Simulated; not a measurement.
Single points with r2SCAN, PAW, spin-restricted, at the geometries given.

**Question.** Which of them gave these results: no gap, pressure -3.5 GPa, largest force 0.02 eV/Å, largest positive Bader charge +1.60 e?
A.
ZnCl2 (500 eV, 8×8×8 mesh on the cell that ran, as a rule the primitive one, fermi-dirac 0.0502 eV)
```
Zn Cl
1.0
     3.73096    0.00000    0.00000
    -1.86548    3.23111    0.00000
     0.00000   -2.15407    5.94226
Zn Cl
1 2
Direct
  0.00000 0.00000 0.00000
  0.25000 0.50000 0.75000
  0.75000 0.50000 0.25000
```
B.
ScAg4 (500 eV, 8×8×8 mesh on the cell that ran, as a rule the primitive one, fermi-dirac 0.1 eV)
```cif
data_structure
_symmetry_space_group_name_H-M 'I4/m'
_symmetry_Int_Tables_number 87
_cell_length_a 6.6791
_cell_length_b 6.6791
_cell_length_c 4.1337
_cell_angle_alpha 90.000
_cell_angle_beta 90.000
_cell_angle_gamma 90.000
_cell_volume 184.41
loop_
_atom_site_label
_atom_site_type_symbol
_atom_site_symmetry_multiplicity
_atom_site_Wyckoff_symbol
_atom_site_fract_x
_atom_site_fract_y
_atom_site_fract_z
_atom_site_occupancy
Ag1 Ag 8 h 0.70000 0.90000 0.50000 1
Sc1 Sc 2 a 0.00000 0.00000 0.00000 1
```
C.
AlBiO3 (500 eV, 6×6×6 mesh on the cell that ran, as a rule the primitive one, fermi-dirac 0.1 eV)
```cif
data_structure
_symmetry_space_group_name_H-M 'R3c:H'
_symmetry_Int_Tables_number 161
_cell_length_a 5.3329
_cell_length_b 5.3329
_cell_length_c 13.2873
_cell_angle_alpha 90.000
_cell_angle_beta 90.000
_cell_angle_gamma 120.000
_cell_volume 327.26
loop_
_atom_site_label
_atom_site_type_symbol
_atom_site_symmetry_multiplicity
_atom_site_Wyckoff_symbol
_atom_site_fract_x
_atom_site_fract_y
_atom_site_fract_z
_atom_site_occupancy
Bi1 Bi 6 a 0.00000 0.00000 0.00000 1
O1 O 18 b 0.52270 0.99010 0.04190 1
Al1 Al 6 a 0.66667 0.33333 0.11113 1
```

**Answer.** B. The others gave AlBiO3: gap 3.57 eV, 5.8 GPa; ZnCl2: gap 3.91 eV, -7.3 GPa.

Origins: AlBiO3, a database entry at a rescaled volume; ScAg4, a database entry at a rescaled volume; ZnCl2, a known structure type with other elements, at an estimated volume. Caveats for one or more cells: no spin-orbit coupling, which can shift this gap by tenths of an eV.

Time and hardware: 3 timed runs behind this (inputs of 3 to 10 atoms) took 29 to 88 s of wall time each, on one thread (processor not recorded). The program was a development build.
